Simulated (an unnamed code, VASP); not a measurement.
# ZnSe (F-43m) in two plane-wave programs

Aim: how closely do two programs agree when they are given the same cell, functional and k mesh? The cell is taken from a series of runs on this material, whose earlier steps may have relaxed, scaled, displaced or heated it; both programs get it as it stands.

Main program and level: unnamed code; plane waves, with VASP 6.6.1 beside it; r2SCAN.

### 1. Set-up

It takes space group F-43m (No. 216, cubic). The conventional cell has a = 5.665 Å, b = 5.665 Å, c = 5.665 Å, α = 90.00°, β = 90.00°, γ = 90.00°. Nearest to Zn lie 4 Se at 2.45 Å. Nearest to Se lie 4 Zn at 2.45 Å. Farther neighbours and most contacts between anions are not listed.

Coordinates:

```cif
data_structure
_symmetry_space_group_name_H-M 'F-43m'
_symmetry_Int_Tables_number 216
_cell_length_a 5.6649
_cell_length_b 5.6649
_cell_length_c 5.6649
_cell_angle_alpha 90.000
_cell_angle_beta 90.000
_cell_angle_gamma 90.000
_cell_volume 181.79
loop_
_atom_site_label
_atom_site_type_symbol
_atom_site_symmetry_multiplicity
_atom_site_Wyckoff_symbol
_atom_site_fract_x
_atom_site_fract_y
_atom_site_fract_z
_atom_site_occupancy
Zn1 Zn 4 a 0.00000 0.00000 0.00000 1
Se1 Se 4 d 0.25000 0.25000 0.75000 1
```

### 2. The unnamed code: single point, r2SCAN, pair 1

The unnamed code runs on its PAW soft_1 files.

A single point takes one fixed geometry, so differences don't come from the geometry; what else differs is listed under the comparison.

Input file input.yaml:

```yaml
crystal:
  lattice:
    - [0.0, 2.8324425, 2.8324425]
    - [2.8324425, 0.0, 2.8324425]
    - [2.8324425, 2.8324425, 0.0]
  atoms:
    - { symbol: Zn, position: [0.0, 0.0, 0.0] }
    - { symbol: Se, position: [0.25, 0.25, 0.25] }
basis:
  ecutwfc: 500.0
  ecutrho_ratio: 4
  xc_grid: 2
  fft_grid_basis: typed
  precision: f64
kpoints:
  mp_grid: { grid: [4, 4, 6], shift: [0.5, 0.5, 0.5] }
  band_path: { path: [VBM, CBM], npoints: 1 }
hamiltonian:
  xc: r2scan
  pseudopotentials:
    kind: paw
    paw:
      folder: soft_1
      Zn: "soft_1/Zn.paw"
      Se: "soft_1/Se.paw"
scf:
  max_iter: 80
  self_checks: high
  occupations: { method: fixed }
output:
  forces: true
checkpoint:
  write: "../host.point.run"
  compress: false
  write_wavefunctions: true
  write_every: 100000
```

Command:

```sh
$ dft run input.yaml --threads 4 --pin off --max-ram 7536MiB --backend cpu --events-out ev --progress --plain --runs-dir out
```

Numbers of over 12 decimals in the logs are rounded to 6 here.

Log:

```text
Warning: crystal.symmetry: narrowed to the stabiliser of the k-point mesh — unitary ops 24 → 2; excluded 22 operations that carry a point of the 4×4×6 mesh (shift [0.5, 0.5, 0.5]) off the mesh (the run samples exactly the mesh kpoints.mp_grid names, as under crystal.symmetry.detect: false, and its converged state has the mesh's symmetry, not the crystal's; ε∞, the Born charges and the force constants of a linear response (`dielectric:` by the response, `phonons.method: dfpt`) are averaged over those of the crystal's operations that the state keeps within a tolerance, where `mesh_tensors`, `unaveraged_element` or `gamma_mean_max_change_ev_ang2` stands beside them; [rest of the remark cut]
Engine: dft, aarch64-unknown-linux-gnu
Pseudopotentials: kind: paw
Pseudopotential: Zn, paw, valence charge 12, recommended cutoff 500 eV (meta_gga), soft_1/Zn.paw
Pseudopotential: Se, paw, valence charge 16, recommended cutoff 500 eV (meta_gga), soft_1/Se.paw
Functional definition: r2SCAN
  parameter k0 = 0.174
  parameter k1 = 0.065
  parameter a1 = 4.9479
  exchange = r2scan_x(k0 = k0, k1 = k1, a1 = a1)
  correlation = r2scan_c
Crystal: 2 atoms, lattice volume = 45.448 Å³
Basis set: ecut = 500 eV, 1139 PW (Γ), exchange–correlation on 60×60×60 points (8 copies of the dense FFT grid, shifted against one another)
Bands: 18, of which v1, the nominal top of the filled ones, is band 14 counted from 1 (13 counted from 0)
Symmetry: 2 space group operations
k-points: 30 of 96 (time reversal used)
Non-local potential: Zn, projectors of the file, l = 0: 2, l = 1: 2, l = 2: 3, l = 3: 1
Non-local potential: Se, projectors of the file, l = 0: 2, l = 1: 2, l = 2: 3, l = 3: 1
PAW form: soft (Blöchl's): semilocal exchange-correlation on the pseudo side does not see the compensation charge
PAW frozen core: Zn, regenerated for the run's functional (the file was generated under x = pbe(κ = 0.804, μ = 0.219515), c = pbe(β = 0.066725))
PAW frozen core: Se, regenerated for the run's functional (the file was generated under x = pbe(κ = 0.804, μ = 0.219515), c = pbe(β = 0.066725))
PAW one-centre angular grid: Zn, 590 points (default); XC on 160 Gauss nodes
PAW one-centre angular grid: Se, 590 points (default); XC on 160 Gauss nodes
Initial density: superposition of atomic densities (chi_scale 0.1, normalization cell, long waves kept (reshape's long-wave potential 0.00 eV rms))
Initial wavefunctions: pseudopotential atomic-orbital guess
Functional: x = r2scan, c = r2scan; τ floored in thin density (d = 2e-4 eV/Å³)
SCF iter   1: F=—  HF=-8805.851623 eV  |F-HF|=—  |Δ(HF+E_count)|=         —  Δρ=7.21e-2  dr2=1.31e0  dr2_τ=5.71e-3  ethr=3.10e-3  ⟨swp⟩=4.5  Hψ=2591  notcnv=0  defer=56
preconditioner: auto → none  [insulator: Δε(μ)=2.753 eV  Ē_g=13.627 eV  n_scr=14 (ndim 8)  ℏωp=23.4 eV  f_vac=0.056  ε∞_Penn≈3.9]
SCF iter   2: F=—  HF=-8805.603720 eV  |F-HF|=—  |Δ(HF+E_count)|=   2.48e-1  Δρ=2.34e-2  dr2=1.70e-1  dr2_τ=2.83e-3  ethr=3.10e-3  ⟨swp⟩=3.0  Hψ=1189  notcnv=0  defer=55
SCF iter   3: F=—  HF=-8805.528443 eV  |F-HF|=—  |Δ(HF+E_count)|=   7.53e-2  Δρ=1.40e-2  dr2=4.41e-2  dr2_τ=3.53e-4  ethr=6.07e-4  ⟨swp⟩=2.0  Hψ=1066  notcnv=0  defer=58
SCF iter   4: F=—  HF=-8805.524244 eV  |F-HF|=—  |Δ(HF+E_count)|=   4.20e-3  Δρ=2.54e-3  dr2=1.74e-3  dr2_τ=3.80e-5  ethr=1.58e-4  ⟨swp⟩=2.0  Hψ=1063  notcnv=0  defer=59
SCF iter   5: F=—  HF=-8805.524862 eV  |F-HF|=—  |Δ(HF+E_count)|=   6.18e-4  Δρ=6.95e-4  dr2=1.78e-4  dr2_τ=4.23e-6  ethr=6.21e-6  ⟨swp⟩=2.0  Hψ=871  notcnv=0  defer=59
SCF iter   6: F=—  HF=-8805.524921 eV  |F-HF|=—  |Δ(HF+E_count)|=   5.89e-5  Δρ=1.10e-4  dr2=3.58e-6  dr2_τ=1.51e-7  ethr=6.36e-7  ⟨swp⟩=2.0  Hψ=1020  notcnv=0  defer=60
SCF iter   7: F=—  HF=-8805.524920 eV  |F-HF|=—  |Δ(HF+E_count)|=   6.55e-7  Δρ=3.60e-5  dr2=4.18e-7  dr2_τ=1.78e-9  ethr=1.28e-8  ⟨swp⟩=2.0  Hψ=960  notcnv=0
SCF iter   8: F=-8805.524920 eV  HF=-8805.524920 eV  |F-HF|=2.01e-8  |Δ(HF+E_count)|=   1.33e-7  Δρ=1.08e-5  dr2=2.57e-8  dr2_τ=8.33e-11  ethr=3.57e-10  ⟨swp⟩=7.0  Hψ=2972  notcnv=0
SCF 1 converged in 8 iterations: F = -8805.524920 eV  dr2 = 2.57e-8
  greatest PAW one-centre occupation: 1.000 electrons in one spin orbital (limit 2), on the Se atom at site 1 (counted from 0), in its partial waves of l = 2
NSCF: frozen V_eff on 68 k-points
NSCF: frozen V_eff on 68 k-points
[...]
SCF converged after 8 iterations
Free energy (F): -8805.524920 eV
Harris-Foulkes:  -8805.524920 eV  (|F-HF|=2.01e-8)
Internal energy: -8805.524920 eV  (E = F + TS)
E sigma→0 (E₀):  -8805.524920 eV
Fermi energy:    6.101035 eV
--- Per-component energies (eV) ---
  E_band       = -406.475116
  E_kinetic    = 257.074443
  E_local      = -4845.766629  (includes V_loc(G=0)·N_el)
  E_nonlocal   = 472.563752
  E_hartree    = 2243.624491
  E_xc         = -150.578942
  E_vxc        = -148.267683  (∫ρ·V_xc dr)
  E_paw        = -4058.247826  (= ΣΔE_a)
  E_vpaw       = -636.731804  (= ΣTr[D̂ρ^β])
  E_aug_tail   = 0.000073  (compensation charges beyond the density's cutoff)
  E_vtau       = 7.397987  (kinetic-family band-sum trace: ∫τ·v_τ [+ j·A + Jᵃ·Aᵃ] dr)
  E_ewald      = -2722.246907
  E_core_change = -1.947377  (= ΣΔE_core)
  E_smearing   = -0.000000  (= −TS)
  E_closure    = -0.000000  (closes the sum)
  Σ components = -8805.524920   (vs F -8805.524920, Δ=0.00e0)
--- Forces (eV/Å), atoms counted from 1 ---
  atom   1  Zn     0.00682195     0.00682195     0.00846556
  atom   2  Se    -0.00682752    -0.00682752    -0.00847030
  max |Σ_I F_I| component: 5.57e-6 eV/Å
--- Band table (eV; the first three rows and the last of 30) ---
  k-point 0: bands = [... 10 lower, -0.0497, 5.1412, 6.0256, 6.1010, 9.0144, 12.3086, 12.8616, 12.9064]
  k-point 1: bands = [... 10 lower, -0.0459, 4.0537, 5.3469, 6.0348, 9.8421, 12.2930, 12.9877, 13.5040]
  k-point 2: bands = [... 10 lower, -0.0276, 2.1943, 4.6551, 5.5741, 10.2090, 12.9570, 13.4380, 13.9917]
  k-point 29: bands = [... 10 lower, 0.1470, 1.3621, 3.5777, 4.8559, 10.7113, 12.6573, 14.4217, 15.2120]
```

Wall time 6.4 s (4 threads of Arm Neoverse V1, shared host); peak memory 0.37 GiB.

The column dr2 measures how far the density is from self-consistency, as an energy; F and HF (Harris–Foulkes) agree once it is small.

### 3. VASP: single point, r2SCAN, pair 1

The same cell, functional and mesh now go to VASP, with its own data sets.

Lines of VASP's logs that name or quote its potential files are left out.

Input file INCAR:

```
SYSTEM = ZnSe
PREC = Accurate
ENCUT = 440
EDIFF = 1E-06
NELM = 120
ISMEAR = 0
SIGMA = 0.01
LREAL = .FALSE.
ALGO = Normal
METAGGA = R2SCAN
LASPH = .TRUE.
NBANDS = 15
LORBIT = 11
LWAVE = .FALSE.
LCHARG = .FALSE.
ISIF = 2
ISYM = 2
GGA_COMPAT = .FALSE.
EFERMI = MIDGAP
LMIXTAU = .TRUE.
KPAR = 4
```

Input file POSCAR:

```
ZnSe
1.0
    0.0000000000      2.8324425000      2.8324425000
    2.8324425000      0.0000000000      2.8324425000
    2.8324425000      2.8324425000      0.0000000000
Zn Se
1 1
Direct
    0.0000000000      0.0000000000      0.0000000000
    0.2500000000      0.2500000000      0.2500000000
```

Input file KPOINTS:

```
Points of the shifted mesh
96
Reciprocal
 0.1250000000  0.1250000000  0.0833333333 1
 0.1250000000  0.1250000000  0.2500000000 1
 0.1250000000  0.1250000000  0.4166666667 1
 0.1250000000  0.1250000000  0.5833333333 1
 0.1250000000  0.1250000000  0.7500000000 1
 0.1250000000  0.1250000000  0.9166666667 1
 0.1250000000  0.3750000000  0.0833333333 1
 0.1250000000  0.3750000000  0.2500000000 1
 0.1250000000  0.3750000000  0.4166666667 1
 0.1250000000  0.3750000000  0.5833333333 1
 0.1250000000  0.3750000000  0.7500000000 1
 0.1250000000  0.3750000000  0.9166666667 1
 0.1250000000  0.6250000000  0.0833333333 1
 0.1250000000  0.6250000000  0.2500000000 1
 0.1250000000  0.6250000000  0.4166666667 1
 0.1250000000  0.6250000000  0.5833333333 1
 0.1250000000  0.6250000000  0.7500000000 1
 0.1250000000  0.6250000000  0.9166666667 1
 0.1250000000  0.8750000000  0.0833333333 1
 0.1250000000  0.8750000000  0.2500000000 1
 0.1250000000  0.8750000000  0.4166666667 1
 0.1250000000  0.8750000000  0.5833333333 1
 0.1250000000  0.8750000000  0.7500000000 1
 0.1250000000  0.8750000000  0.9166666667 1
 0.3750000000  0.1250000000  0.0833333333 1
 0.3750000000  0.1250000000  0.2500000000 1
 0.3750000000  0.1250000000  0.4166666667 1
 0.3750000000  0.1250000000  0.5833333333 1
 0.3750000000  0.1250000000  0.7500000000 1
 0.3750000000  0.1250000000  0.9166666667 1
 0.3750000000  0.3750000000  0.0833333333 1
 0.3750000000  0.3750000000  0.2500000000 1
 0.3750000000  0.3750000000  0.4166666667 1
 0.3750000000  0.3750000000  0.5833333333 1
 0.3750000000  0.3750000000  0.7500000000 1
 0.3750000000  0.3750000000  0.9166666667 1
 0.3750000000  0.6250000000  0.0833333333 1
 0.3750000000  0.6250000000  0.2500000000 1
 0.3750000000  0.6250000000  0.4166666667 1
 0.3750000000  0.6250000000  0.5833333333 1
 0.3750000000  0.6250000000  0.7500000000 1
 0.3750000000  0.6250000000  0.9166666667 1
 0.3750000000  0.8750000000  0.0833333333 1
 0.3750000000  0.8750000000  0.2500000000 1
 0.3750000000  0.8750000000  0.4166666667 1
 0.3750000000  0.8750000000  0.5833333333 1
 0.3750000000  0.8750000000  0.7500000000 1
 0.3750000000  0.8750000000  0.9166666667 1
 0.6250000000  0.1250000000  0.0833333333 1
 0.6250000000  0.1250000000  0.2500000000 1
 0.6250000000  0.1250000000  0.4166666667 1
 0.6250000000  0.1250000000  0.5833333333 1
 0.6250000000  0.1250000000  0.7500000000 1
 0.6250000000  0.1250000000  0.9166666667 1
 0.6250000000  0.3750000000  0.0833333333 1
 0.6250000000  0.3750000000  0.2500000000 1
 0.6250000000  0.3750000000  0.4166666667 1
 0.6250000000  0.3750000000  0.5833333333 1
 0.6250000000  0.3750000000  0.7500000000 1
 0.6250000000  0.3750000000  0.9166666667 1
 0.6250000000  0.6250000000  0.0833333333 1
 0.6250000000  0.6250000000  0.2500000000 1
 0.6250000000  0.6250000000  0.4166666667 1
 0.6250000000  0.6250000000  0.5833333333 1
 0.6250000000  0.6250000000  0.7500000000 1
 0.6250000000  0.6250000000  0.9166666667 1
 0.6250000000  0.8750000000  0.0833333333 1
 0.6250000000  0.8750000000  0.2500000000 1
 0.6250000000  0.8750000000  0.4166666667 1
 0.6250000000  0.8750000000  0.5833333333 1
 0.6250000000  0.8750000000  0.7500000000 1
 0.6250000000  0.8750000000  0.9166666667 1
 0.8750000000  0.1250000000  0.0833333333 1
 0.8750000000  0.1250000000  0.2500000000 1
 0.8750000000  0.1250000000  0.4166666667 1
 0.8750000000  0.1250000000  0.5833333333 1
 0.8750000000  0.1250000000  0.7500000000 1
 0.8750000000  0.1250000000  0.9166666667 1
 0.8750000000  0.3750000000  0.0833333333 1
 0.8750000000  0.3750000000  0.2500000000 1
 0.8750000000  0.3750000000  0.4166666667 1
 0.8750000000  0.3750000000  0.5833333333 1
 0.8750000000  0.3750000000  0.7500000000 1
 0.8750000000  0.3750000000  0.9166666667 1
 0.8750000000  0.6250000000  0.0833333333 1
 0.8750000000  0.6250000000  0.2500000000 1
 0.8750000000  0.6250000000  0.4166666667 1
 0.8750000000  0.6250000000  0.5833333333 1
 0.8750000000  0.6250000000  0.7500000000 1
 0.8750000000  0.6250000000  0.9166666667 1
 0.8750000000  0.8750000000  0.0833333333 1
 0.8750000000  0.8750000000  0.2500000000 1
 0.8750000000  0.8750000000  0.4166666667 1
 0.8750000000  0.8750000000  0.5833333333 1
 0.8750000000  0.8750000000  0.7500000000 1
 0.8750000000  0.8750000000  0.9166666667 1
```

The projector-augmented-wave data sets are Zn and Se (PBE family, release 64).

Command:

```sh
$ mpirun -np 4 vasp_std
```

Log:

```text
[banner, memory and clock lines left out]
running    4 mpi-ranks, on    1 nodes
 distrk:  each k-point on    1 cores,    4 groups
 distr:  one band on    1 cores,    1 groups

 POSCAR found type information on POSCAR ZnSe
 POSCAR found :  2 types and       2 ions
|                                                                             |
|               ----> ADVICE to this user running VASP <----                  |
|                                                                             |
|     You enforced a specific xc type in the INCAR file but a different       |
|     [... a line on the potential file left out ...]
|     I HOPE YOU KNOW WHAT YOU ARE DOING!                                     |
|                                                                             |

 LDA part: xc-table for (None), standard interpolation
 POSCAR, INCAR and KPOINTS ok, starting setup
 FFT: planning ... GRIDC
 FFT: planning ... GRID_SOFT
 FFT: planning ... GRID
 WAVECAR not read
 entering main loop
       N       E                     dE             d eps       ncg     rms          rms(c)
DAV:   1     0.604317224916E+02    0.60432E+02   -0.81837E+03  2880   0.124E+03
DAV:   2    -0.227656301941E+02   -0.83197E+02   -0.78830E+02  3314   0.245E+02
DAV:   3    -0.276583972725E+02   -0.48928E+01   -0.48762E+01  3321   0.614E+01
DAV:   4    -0.276945771543E+02   -0.36180E-01   -0.36176E-01  3531   0.573E+00
DAV:   5    -0.276947350084E+02   -0.15785E-03   -0.15785E-03  3496   0.335E-01    0.503E+00
DAV:   6    -0.248682221420E+02    0.28265E+01   -0.15983E+00  3174   0.364E+01    0.486E+00
DAV:   7    -0.248310011831E+02    0.37221E-01   -0.43252E-01  2964   0.120E+01    0.217E+00
DAV:   8    -0.248743299388E+02   -0.43329E-01   -0.15357E-01  2880   0.377E+00    0.595E-01
DAV:   9    -0.248442607746E+02    0.30069E-01   -0.15150E-01  2880   0.331E+00    0.254E-01
DAV:  10    -0.249131403808E+02   -0.68880E-01   -0.49228E-02  2880   0.187E+00    0.102E-01
DAV:  11    -0.249148214912E+02   -0.16811E-02   -0.14345E-03  3734   0.405E-01    0.634E-02
DAV:  12    -0.249142681769E+02    0.55331E-03   -0.46922E-04  2922   0.263E-01    0.278E-02
DAV:  13    -0.249148505167E+02   -0.58234E-03   -0.48995E-04  2908   0.236E-01    0.109E-02
DAV:  14    -0.249148907713E+02   -0.40255E-04   -0.43594E-05  3020   0.669E-02    0.497E-03
DAV:  15    -0.249148967012E+02   -0.59298E-05   -0.52282E-06  3881   0.452E-02    0.288E-03
DAV:  16    -0.249149003194E+02   -0.36182E-05   -0.17115E-06  3072   0.161E-02    0.278E-03
DAV:  17    -0.249149005564E+02   -0.23704E-06   -0.44939E-07  2140   0.108E-02
   1 F= -.24914901E+02 E0= -.24914901E+02  d E =0.000000E+00
```

Parts of OUTCAR (step 3):

```text
ion  position               nearest neighbor table
   1  0.000  0.000  0.000-   2 2.45   2 2.45   2 2.45   2 2.45
   2  0.250  0.250  0.250-   1 2.45   1 2.45   1 2.45   1 2.45

  LATTYP: Found a face centered cubic cell.
 ALAT       =     5.6648850000

 Subroutine GETGRP returns: Found 24 space group operations
 (whereof 24 operations were pure point group operations)

The static configuration has the point symmetry T_d .

   k-points           NKPTS =     96   k-points in BZ     NKDIM =     96   number of bands    NBANDS=     15

   dimension x,y,z NGX =    28 NGY =   28 NGZ =   28
   dimension x,y,z NGXF=    56 NGYF=   56 NGZF=   56

   ENCUT  =  440.0 eV  32.34 Ry    5.69 a.u.   6.85  6.85  6.85*2*pi/ulx,y,z

   NELECT =      18.0000    total number of electrons

 k-points in reciprocal lattice and weights: Points of the shifted mesh
   0.12500000  0.12500000  0.08333333       0.010
   0.12500000  0.12500000  0.25000000       0.010
   0.12500000  0.12500000  0.41666667       0.010
   0.12500000  0.12500000  0.58333333       0.010
   0.12500000  0.12500000  0.75000000       0.010
   0.12500000  0.12500000  0.91666667       0.010
   0.12500000  0.37500000  0.08333333       0.010
   0.12500000  0.37500000  0.25000000       0.010
   0.12500000  0.37500000  0.41666667       0.010
[...]
0.87500000  0.87500000  0.75000000       0.010
   0.87500000  0.87500000  0.91666667       0.010

 average (electrostatic) potential at core
       1 -42.6493       2 -60.4201

 E-fermi :   2.6270

 k-point     1 :       0.1250    0.1250    0.0833
  band No.  band energies     occupation
    ...
      5      -4.9843      2.00000
      6      -4.9778      2.00000
      7       0.2067      2.00000
      8       1.0904      2.00000
      9       1.1659      2.00000
     10       4.0881      0.00000
     11       7.3676      0.00000
     12       7.9233      0.00000
     13       7.9681      0.00000
     14      12.1629      0.00000
    ...

 k-point     2 :       0.1250    0.1250    0.2500
  band No.  band energies     occupation
    ...
      5      -4.9909      2.00000
      6      -4.9723      2.00000
      7      -0.8824      2.00000
      8       0.4130      2.00000
      9       1.0999      2.00000
     10       4.9163      0.00000
     11       7.3580      0.00000
     12       8.0490      0.00000
     13       8.5654      0.00000
     14      11.5304      0.00000
    ...

 k-point     3 :       0.1250    0.1250    0.4167
  band No.  band energies     occupation
    ...
      5      -4.9880      2.00000
      6      -4.9546      2.00000
      7      -2.7415      2.00000
      8      -0.2786      2.00000
      9       0.6396      2.00000
     10       5.2792      0.00000
     11       8.0182      0.00000
     12       8.4994      0.00000
     13       9.0643      0.00000
     14      11.9480      0.00000
    ...

  Total       -0.0316105     -0.0316105     -0.0316105     -0.0000000     -0.0000000      0.0000000
  in kB       -1.1143689     -1.1143689     -1.1143689     -0.0000000     -0.0000000      0.0000000
  external PRESSURE =      -1.1143689 kB  Pullay stress =       0.0000000 kB

  energy-cutoff  :      440.00
  volume of cell :       45.45
      direct lattice vectors                 reciprocal lattice vectors
     0.000000000  2.832442500  2.832442500    -0.176526090  0.176526090  0.176526090
     2.832442500  0.000000000  2.832442500     0.176526090 -0.176526090  0.176526090
     2.832442500  2.832442500  0.000000000     0.176526090  0.176526090 -0.176526090

 POSITION                                       TOTAL-FORCE (eV/Angst)
 -----------------------------------------------------------------------------------
      0.00000      0.00000      0.00000         0.000000      0.000000      0.000000
      1.41622      1.41622      1.41622        -0.000000     -0.000000     -0.000000
 -----------------------------------------------------------------------------------
    total drift:                               -0.000000     -0.000000     -0.000000

  FREE ENERGIE OF THE ION-ELECTRON SYSTEM (eV)
  ---------------------------------------------------
  free  energy   TOTEN  =       -24.9149005564 eV

  energy  without entropy=      -24.9149005564  energy(sigma->0) =      -24.91490056

 total charge
# of ion       s       p       d       tot
------------------------------------------
    1        0.513   0.444   9.803  10.760
    2        1.431   2.482   0.030   3.943
--------------------------------------------------
tot          1.944   2.926   9.833  14.703

[... 3 further parts left out ...]
```

The run ends at a pressure of -0.11 GPa.

### 4. Differences

Known differences besides the potentials themselves: VASP keeps PBE cores, the unnamed code makes them for the functional; fixed occupations in the unnamed code, narrow Gaussian smearing in VASP; the data sets hold 28 valence electrons in the unnamed code (on its PAW soft_1 files) and 18 in VASP; the cutoff is 500 eV in the unnamed code and 440 eV in VASP. Total energies have different zeros and are not compared.

The two programs side by side:

| quantity | unnamed code | VASP | difference |
| --- | --- | --- | --- |
| gap on the k mesh (eV) | 2.913 | 2.922 | -0.009 |

The largest component of a force difference here is 8 meV/Å. A gap on the mesh is an upper bound, since the band edges may lie between its points.

[end of part 1 of 2]

[Lines on the potential files, build, host, timing and source positions are cut from VASP's logs without a mark.]

[Logs are printed without paths, hosts, clocks, repeated set-up lines and the standing remarks that a program may print on its own settings, such as how far it seeks lower states.]

[Hosts, paths, dates, database ids (printed as entryN), source tags and the programs' standing remarks are cut or masked in the printed files.]

[VASP runs that did not converge can be left out without a line of their own.]
